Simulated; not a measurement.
# NbSb2: relaxation of cell and atoms with PBEsol

The system is NbSb2.

```
Sb Nb
1.0
     5.11950   -1.81595    0.00000
     5.11950    1.81595    0.00000
    -4.17531    0.00000    7.21149
Sb Nb
4 2
Cartesian
  1.6021 0.0000 4.3774
  4.4615 0.0000 2.8341
  4.7225 0.0000 7.0168
  1.3412 0.0000 0.1947
  -1.2985 0.0000 5.0192
  7.3622 0.0000 2.1923
```

| Item | Value |
| --- | --- |
| Program | unnamed code |
| Task | relaxation of cell and atoms |
| Functional | PBEsol |
| Potentials or basis | built-in PAW |
| Cutoff | 420 eV (not typed: the program's choice for these potentials) |
| k mesh | 8 × 8 × 4 |
| Occupations | fermi-dirac, width 0.05 eV |
| Spin | no spin polarisation |

```yaml
Relaxed_volume: 22.17 Å³/atom
Relaxed_cell: a = 5.424 Å, b = 5.424 Å, c = 8.310 Å, α = 118.17°, β = 118.17°, γ = 38.95°
Space_group_after_relaxing_to_0.05_Å: C2/m (No. 12)
Energy_gained_by_relaxing: 14.3 meV/atom
Ionic_steps: 5
Pressure_after_relaxing: 0.0 GPa
Band_gap_on_the_k_mesh: none (metal or under the smearing width)
```

Forces in eV/Å, atoms in the order of the input:
```
Sb   0.001  0.000  0.002
Sb  -0.001  0.000 -0.002
Sb   0.000  0.000 -0.001
Sb   0.000  0.000  0.001
Nb  -0.002  0.000  0.000
Nb   0.002  0.000  0.000
```

Step by step:
| step | energy change (eV) | largest force (eV/Å) | volume (Å³) |
| --- | --- | --- | --- |
| 1 | 0.0000 | 0.7388 | 134.09 |
| 2 | -0.0829 | 0.1555 | 133.54 |
| 3 | -0.0860 | 0.0211 | 133.03 |
| 4 | -0.0861 | 0.0020 | 133.01 |
| 5 | -0.0858 | 0.0021 | 133.01 |

Final structure:
```
CELL_PARAMETERS angstrom
5.11352 -1.80812 0.00335
5.11352 1.80812 0.00335
-4.16571 0.00000 7.19048
ATOMIC_POSITIONS crystal
Sb 0.40491 0.40491 0.61297
Sb 0.59509 0.59509 0.38703
Sb 0.85144 0.85144 0.96450
Sb 0.14856 0.14856 0.03550
Nb 0.15143 0.15143 0.68970
Nb 0.84857 0.84857 0.31030
```

Levels at points of the mesh, in eV from the Fermi level:
| k point | band 39 | band 40 | band 41 | band 42 | band 43 | band 44 | band 45 | band 46 | band 47 | band 48 |
| --- | --- | --- | --- | --- | --- | --- | --- | --- | --- | --- |
| (0.00, 0.00, 0.00) | -1.52 | -1.50 | -0.93 | -0.76 | -0.34 | 0.54 | 1.38 | 2.25 | 2.46 | 2.85 |
| (0.00, 0.00, -0.50) | -1.78 | -1.49 | -1.06 | -0.79 | -0.11 | 0.17 | 1.78 | 1.81 | 1.84 | 2.74 |
| (0.00, -0.50, 0.00) | -2.57 | -1.77 | -1.59 | -1.36 | -0.92 | 1.24 | 1.70 | 1.95 | 2.18 | 2.22 |
| (0.00, -0.50, -0.50) | -2.21 | -1.98 | -1.58 | -1.14 | -0.54 | 0.38 | 1.07 | 1.59 | 2.03 | 2.52 |
| (-0.50, -0.50, 0.00) | -1.59 | -0.76 | -0.59 | -0.24 | 0.03 | 0.40 | 0.51 | 1.73 | 2.31 | 2.51 |
| (-0.50, -0.50, -0.50) | -1.37 | -0.95 | -0.52 | -0.50 | 0.08 | 0.35 | 1.09 | 1.58 | 1.75 | 2.78 |

Run time: 120 s on 2 threads of AMD EPYC 7R43 64-Core Processor (Zen 3), on a shared host, peak memory 0.77 GiB.

Caveat: the plane-wave basis is chosen anew once the cell has moved, so the energies of steps on either side of that aren't comparable; the PAW data sets come from PBE, with cores solved anew for the run's functional, which leaves a small shift of forces and pressure. The run has no spin-orbit coupling, so splittings on Sb are missing.
